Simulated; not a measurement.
Theory: DFT PBE, scalar-relativistic, plane waves, PAW. All cells share a 420 eV cutoff and Γ-centred k meshes spaced at most about 0.3 Å⁻¹ (about 0.25 or finer for metals, 2π included). No spin polarisation.

Temperature and zero-point effects are left out.

Question: Order these relaxed structures of Ti₃B₄ by energy, lowest first, with the energy over the lowest of them.
1.

```cif
data_structure
_symmetry_space_group_name_H-M 'Cm'
_symmetry_Int_Tables_number 8
_cell_length_a 5.7065
_cell_length_b 6.6518
_cell_length_c 4.1941
_cell_angle_alpha 90.000
_cell_angle_beta 94.473
_cell_angle_gamma 90.000
_cell_volume 158.72
loop_
_atom_site_label
_atom_site_type_symbol
_atom_site_symmetry_multiplicity
_atom_site_Wyckoff_symbol
_atom_site_fract_x
_atom_site_fract_y
_atom_site_fract_z
_atom_site_occupancy
Ti1 Ti 2 a 0.50138 0.00000 0.02130 1
Ti2 Ti 4 b 0.69176 0.26310 0.53350 1
B1 B 2 a 0.44213 0.00000 0.51775 1
B2 B 4 b 0.38343 0.35202 0.02711 1
B3 B 2 a 0.90610 0.00000 0.33970 1
```

2.

```cif
data_structure
_symmetry_space_group_name_H-M 'Immm'
_symmetry_Int_Tables_number 71
_cell_length_a 3.0393
_cell_length_b 3.2611
_cell_length_c 13.7470
_cell_angle_alpha 90.000
_cell_angle_beta 90.000
_cell_angle_gamma 90.000
_cell_volume 136.25
loop_
_atom_site_label
_atom_site_type_symbol
_atom_site_symmetry_multiplicity
_atom_site_Wyckoff_symbol
_atom_site_fract_x
_atom_site_fract_y
_atom_site_fract_z
_atom_site_occupancy
Ti1 Ti 4 j 0.00000 0.50000 0.68517 1
Ti2 Ti 2 a 0.00000 0.00000 0.00000 1
B1 B 4 j 0.00000 0.50000 0.86832 1
B2 B 4 i 0.50000 0.50000 0.93565 1
```

Answer: 2 (0 meV/atom), 1 (788 meV/atom). Forms: cell 2 Immm; cell 1 Cm. Counting B atoms around Ti (those within 1.25 times the shortest such distance or 1.15 times the sum of covalent radii; a plus sign parts nearer from farther groups; a slash parts the counts of unlike sites): cell 2 has Ti 7/12; cell 1 has Ti 2+5/7. Cell 2 holds B–B chains (shortest 1.77 Å); cell 1 holds B–B units of three or more atoms (shortest 1.64 Å). Origin: cell 1, invented, then shaken at random and relaxed again; cell 2, reached from a Materials Project cell.

Cells relaxed within their symmetry can be saddle points. Some candidate types were left out of the draw beforehand, so a known form may be missing.
